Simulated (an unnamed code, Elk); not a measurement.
# CsCl: Fourier components of the all-electron density

```
CELL_PARAMETERS angstrom
4.12300 0.00000 0.00000
0.00000 4.12300 0.00000
0.00000 0.00000 4.12300
ATOMIC_POSITIONS crystal
Cs 0.00000 0.00000 0.00000
Cl 0.50000 0.50000 0.50000
```

Atoms are numbered in the order listed.

The cell is COD entry 9008789, as deposited and not checked against the literature; nothing was relaxed.

Spin–orbit coupling is left out, though it moves levels of the heavy atoms by tenths of an eV or more.

The calculation used DFT, PBE, all-electron APW+lo, Dirac cores, scalar-relativistic bands (Elk 11.2.3 with local patches).

Settings: a Γ-centred 6×6×6 k mesh, Fermi–Dirac smearing of 0.0136 eV, R·Kmax = 8 on the mean sphere radius, lmax = 10, no spin polarisation; local orbitals for empty d or f shells were added to the species files; the unnamed code's LAPW agrees with Elk's plain run of this crystal within 0.15 eV in the gap (where the two part, Elk's levels and gaps are left out).

|F| is in electrons for the cell listed above (2 atoms), for atoms at rest (no thermal factor, no anomalous dispersion); h k l refer to that cell's reciprocal vectors, one member of each set of equal d and |F|.

```tsv
h k l	count	d (Å)	sin θ/λ (1/Å)	F modulus (e)
0 1 0	6	4.1230	0.121	34.43
0 1 -1	12	2.9154	0.172	58.88
1 -1 -1	8	2.3804	0.210	?
2 0 0	6	2.0615	0.243	51.98
1 0 2	24	1.8439	0.271	29.37
2 -1 -1	24	1.6832	0.297	47.67
2 -2 0	12	1.4577	0.343	?
2 1 -2	24	1.3743	0.364	26.22
3 0 0	6	1.3743	0.364	26.24
3 0 1	24	1.3038	0.383	42.28
3 1 -1	24	1.2431	0.402	25.01
2 2 2	8	1.1902	0.420	40.37
0 2 3	24	1.1435	0.437	23.92
2 -3 -1	48	1.1019	0.454	?
0 0 4	6	1.0307	0.485	37.33
0 4 -1	24	1.0000	0.500	22.09
3 2 2	24	1.0000	0.500	22.09
3 3 0	12	0.9718	0.515	36.06
1 1 -4	24	0.9718	0.515	36.06
3 1 -3	24	0.9459	0.529	21.30
4 2 0	24	0.9219	0.542	34.91
4 -1 -2	48	0.8997	0.556	20.58
2 3 -3	24	0.8790	0.569	33.85
2 -2 4	24	0.8416	0.594	32.88
4 3 0	24	0.8246	0.606	19.34
0 0 5	6	0.8246	0.606	19.35
4 3 -1	48	0.8086	0.618	31.99
1 -5 0	24	0.8086	0.618	31.99
3 -3 3	8	0.7935	0.630	18.81
1 -5 1	24	0.7935	0.630	18.81
```

(1) Fill in the row 2 -3 -1.

(2) Fill in the row 1 -1 -1.

(3) Fill in the row 2 -2 0.

(4) What is F(000)?

## Answers

(1) |F| = 38.75 e.

(2) |F| = 31.53 e.

(3) |F| = 44.62 e.

(4) The number of electrons in the cell, 72.

Wall time of the runs with 2 atoms in the input: unnamed code, 8.9 s on one thread (processor not recorded). Some hosts were shared, so the times are rough. The unnamed code was a development build.
